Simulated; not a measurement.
Wanted: the native input for a run.

| Quantity | Value |
| --- | --- |
| Task | relaxation of cell and atoms |
| Functional | PBE |
| Dispersion | D3(BJ) |
| Potentials or basis | built-in PAW |
| Cutoff | 420 eV (not typed: the program's choice for these potentials) |
| k mesh | 6 × 6 × 5 |
| Occupations | fermi-dirac, width 0.05 eV |
| Spin | no spin polarisation |

Crystal: SiO2.

```xyz
9
Lattice="4.9150 0.0000 0.0000 -2.4575 4.2565 0.0000 0.0000 0.0000 5.4313" Properties=species:S:1:pos:R:3 pbc="T T T"
Si    2.3047    0.0000    1.8104
Si   -1.1523    1.9959    3.6209
Si    1.3051    2.2606    0.0000
O     2.7648    2.4969    4.7892
O     3.2374    0.6137    2.9788
O     1.3702    1.1459    1.1683
O    -1.0873    3.1105    2.4525
O     0.7800    3.6428    0.6421
O     0.3073    1.7596    4.2630
```

The cell comes from a database or a generator and needn't be the stable form of this composition.

One way to write it, as run:

input.yaml

```yaml
crystal:
  lattice:
    - [4.9149661767, 0.0, 0.0]
    - [-2.4574830884, 4.2564855678, 0.0]
    - [0.0, 0.0, 5.43130114]
  atoms:
    - { symbol: Si, position: [0.46891141, 0.0, 0.3333333333] }
    - { symbol: Si, position: [0.0, 0.46891141, 0.6666666667] }
    - { symbol: Si, position: [0.53108859, 0.53108859, 0.0] }
    - { symbol: O, position: [0.85582882, 0.58660571, 0.8817756867] }
    - { symbol: O, position: [0.73077689, 0.14417118, 0.5484423533] }
    - { symbol: O, position: [0.41339429, 0.26922311, 0.21510902] }
    - { symbol: O, position: [0.14417118, 0.73077689, 0.4515576467] }
    - { symbol: O, position: [0.58660571, 0.85582882, 0.1182243133] }
    - { symbol: O, position: [0.26922311, 0.41339429, 0.78489098] }
hamiltonian:
  xc: pbe
  pseudopotentials: { kind: paw }
  dispersion: d3bj
kpoints:
  mp_grid: { grid: [6, 6, 5] }
scf:
  occupations: { method: fermi_dirac, width: 0.05 }
output:
  forces: true
  stress: true
  eigenvalues: true
relax:
  f_tol: 0.01
  max_steps: 40
  cell: { stress_tol: 0.05 }
```

Potentials or basis: built-in PAW.

Command:

```console
$ dft run input.yaml --threads 4 --pin off --max-ram 11264MiB --backend cpu --events-out ev --progress --plain --runs-dir out
```

Results of the run:

The relaxed volume is 12.62 Å³/atom, the relaxed cell is a = 4.917 Å, b = 4.917 Å, c = 5.423 Å, α = 90.00°, β = 90.00°, γ = 120.00° and the space group after relaxing (to 0.05 Å) is P3_121 (No. 152). The energy gained by relaxing is 3.3 meV/atom and the ionic steps are 6. The pressure after relaxing is 0.0 GPa and the largest force after relaxing is 0.005 eV/Å. The band gap on the k mesh is 5.83 eV, indirect (least direct gap 6.11 eV).

Caveat: odd divisions of the mesh miss points on the zone boundary, where band edges often lie, so the gap on the mesh can be too wide; the plane-wave basis is chosen anew once the cell has moved, so the energies of steps on either side of that aren't comparable; the pressure holds a Pulay correction of +0.6 GPa for the finite cutoff.

Run time: 14 s on 4 threads of Arm Neoverse V2, with other jobs on the host, peak memory 0.43 GiB.
